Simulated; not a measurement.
# GdAlO3 (Pm-3m): notebook, part 2 of 2

Earlier steps stand in the parts before.

### 3 Band structure, PBE0, collinear spin, ferromagnetic start

Contents of input:

```
crystal:
  lattice:
    - [3.735328, 0.0, 0.0]
    - [0.0, 3.735328, 0.0]
    - [0.0, 0.0, 3.735328]
  atoms:
    - { symbol: Gd, position: [0.0, 0.0, 0.0], spin: 7.0 }
    - { symbol: Al, position: [0.5, 0.5, 0.5] }
    - { symbol: O, position: [0.5, 0.5, 0.0] }
    - { symbol: O, position: [0.5, 0.0, 0.5] }
    - { symbol: O, position: [0.0, 0.5, 0.5] }
hamiltonian:
  xc: pbe0
  pseudopotentials: { kind: paw }
magnetization:
  spin_polarized: true
kpoints:
  mp_grid: { grid: [6, 6, 6] }
  band_path:
    path:
      - [[0.0, 0.0, 0.0], [0.0, 0.5, 0.0], [0.5, 0.5, 0.0], [0.0, 0.0, 0.0], [0.5, 0.5, 0.5], [0.0, 0.5, 0.0]]
      - [[0.5, 0.5, 0.0], [0.5, 0.5, 0.5]]
    npoints: 4
scf:
  occupations: { method: fermi_dirac, width: 0.05 }
  n_extra_bands: 12
output:
  forces: true
  stress: true
  eigenvalues: true
  fatbands: false
  write_density: true
  write_potential: true
  elf: true
  volumetric_format: npy
```

Potentials or basis: built-in PAW.

Output:

```text
Warning: output.stress: scf.convergence.dr2_threshold = 1e-7 eV (the SCF's general default) is looser than the 5e-10 eV advised for a printed stress (1e-10 eV for each atom of the cell: 5). What an SCF threshold leaves in a stress goes as its square root, and in the free energy as the threshold itself, and one threshold admits the most on a small cell: of the crystals measured, under no hybrid functional and no lock of the moments, on runs that ended without the residual-converged pass, on stresses that held no estimate of that error, the worst erred by over 100 MPa in a component at 1e-7 eV an atom and by under 5 at 1e-10. Set scf.convergence.dr2_threshold to 5e-10 eV or tighter. The threshold is an SCF's pass mark: one that does not reach it within its budget of iterations ends unconverged, or closes short of it on a stop that the run arms, and scf.convergence.dr2_threshold's page says what that costs each kind of run
Warning: output.stress: scf.exx.energy_threshold = 1e-6 eV is looser than the 5e-8 eV advised for a stress under a hybrid functional (1e-8 eV for each atom of the cell: 5). Every SCF of the exchange loop can meet its threshold on dr2 while the loop round them stops early: no threshold on dr2 bounds what that leaves in the stress. Set scf.exx.energy_threshold to 5e-8 eV or tighter. The threshold is the loop's pass mark: a loop that does not reach it within its budget of cycles ends unconverged, and scf.exx.energy_threshold's page has the law
[... 158 lines left out ...]
  k-point 2 ↑: bands = ["-35.2418", "-11.9508", "-11.2027", "-11.2027", "-8.4638", "-7.2488", "-6.8299", "5.1222", "5.1222", "5.1333", "5.1859", "5.1859", "5.2456", "5.2811", "5.7105", "5.7105", "6.1882", "8.2717", "8.4574", "9.0213", "9.0213", "9.8392", "9.8392", "17.7105", "18.1415", "18.3948", "20.2129", "20.2129", "21.5368", "23.9213", "26.8336", "27.4886"]
  k-point 19 ↓: bands = ["-31.8854", "-9.1459", "-9.1459", "-9.1459", "-7.7278", "-7.7278", "-7.7278", "2.5462", "7.0556", "7.0556", "7.0556", "9.1406", "9.1406", "10.9019", "10.9019", "10.9019", "18.0813", "18.0813", "18.0813", "18.2495", "18.3780", "18.3780", "18.3780", "18.8401", "18.8401", "18.8401", "21.4441", "21.4441", "23.1616", "27.1980", "27.1980", "27.1980"]
```

bands.tsv:

```text
[... 43 lines left out ...]
```

rho_z.tsv:

```text
# z_ang	rho[e/angstrom^3]	rho_spin[e/angstrom^3]
# format = dft-planar-average/11
# lattice	3.735328000	0.000000000	0.000000000
# lattice	0.000000000	3.735328000	0.000000000
# lattice	0.000000000	0.000000000	3.735328000
# sites	5
# site	64	0.000000000	0.000000000	0.000000000
# site	13	1.867664000	1.867664000	1.867664000
# site	8	1.867664000	1.867664000	0.000000000
# site	8	1.867664000	0.000000000	1.867664000
# site	8	0.000000000	1.867664000	1.867664000
0.000000	1.598927e0	6.620587e-1
0.149413	1.496440e0	5.879157e-1
0.298826	1.223017e0	4.087746e-1
0.448239	8.771918e-1	2.189534e-1
0.597652	5.751298e-1	8.984626e-2
0.747066	3.771908e-1	3.003593e-2
[... 17 lines left out ...]
3.436502	1.223017e0	4.087746e-1
3.585915	1.496440e0	5.879157e-1
```

It took 2.5 min on 1 × NVIDIA H100 80GB HBM3 with 2 threads of AMD EPYC 7R13 (Zen 3), shared host; peak memory 3.1 GiB.

What came out:

| Quantity | Value |
| --- | --- |
| Free energy | -11582.2563 eV |
| Pressure | -5.8 GPa |
| Band gap on the k mesh | 4.78 eV, indirect (least direct gap 5.48 eV) |
| Band gap along the path | 4.78 eV, indirect (least direct gap 5.48 eV) |
| Net moment | 7.00 μB per cell |
| Absolute moment | 7.07 μB per cell |
| Site moments | Gd +6.96; Al +0.00; O -0.01 μB |

Levels at the corners of the path, in eV from the valence-band top:
Spin up:
| point | band 21 | band 22 | band 23 | band 24 | band 25 | band 26 |
| --- | --- | --- | --- | --- | --- | --- |
| Γ | -0.70 | -0.70 | -0.70 | 4.78 | 4.78 | 6.86 |
| X | -2.23 | -1.56 | -1.56 | 7.36 | 7.39 | 7.67 |
| M | -2.31 | -2.04 | -0.35 | 7.79 | 7.90 | 9.80 |
| Γ | -0.70 | -0.70 | -0.70 | 4.78 | 4.78 | 6.86 |
| R | 0.00 | 0.00 | 0.00 | 6.84 | 6.84 | 6.84 |
| X | -2.23 | -1.56 | -1.56 | 7.36 | 7.39 | 7.67 |
| M | -2.31 | -2.04 | -0.35 | 7.79 | 7.90 | 9.80 |
| R | 0.00 | 0.00 | 0.00 | 6.84 | 6.84 | 6.84 |
Spin down:
```
point  band 14  band 15  band 16  band 17  band 18  band 19
    Γ    -0.71    -0.71    -0.71     5.54     5.54     7.03
    X    -2.44    -1.54    -1.54     6.80     6.91     7.00
    M    -2.33    -2.04    -0.36     6.83     6.83     7.01
    Γ    -0.71    -0.71    -0.71     5.54     5.54     7.03
    R    -0.25    -0.25    -0.25     6.93     6.93     6.93
    X    -2.44    -1.54    -1.54     6.80     6.91     7.00
    M    -2.33    -2.04    -0.36     6.83     6.83     7.01
    R    -0.25    -0.25    -0.25     6.93     6.93     6.93
```

Caveat: the magnetic or orbital state may not be the lowest; the pressure holds a Pulay correction of +0.5 GPa for the finite cutoff; spin-orbit coupling is left out, which moves the levels of the heavy elements; a cell with one magnetic atom can't hold antiferromagnetic order, which such compounds often take; the PAW data sets come from PBE, with cores solved anew for the run's functional, which leaves a small shift of forces and pressure; the thresholds are loose for stress.
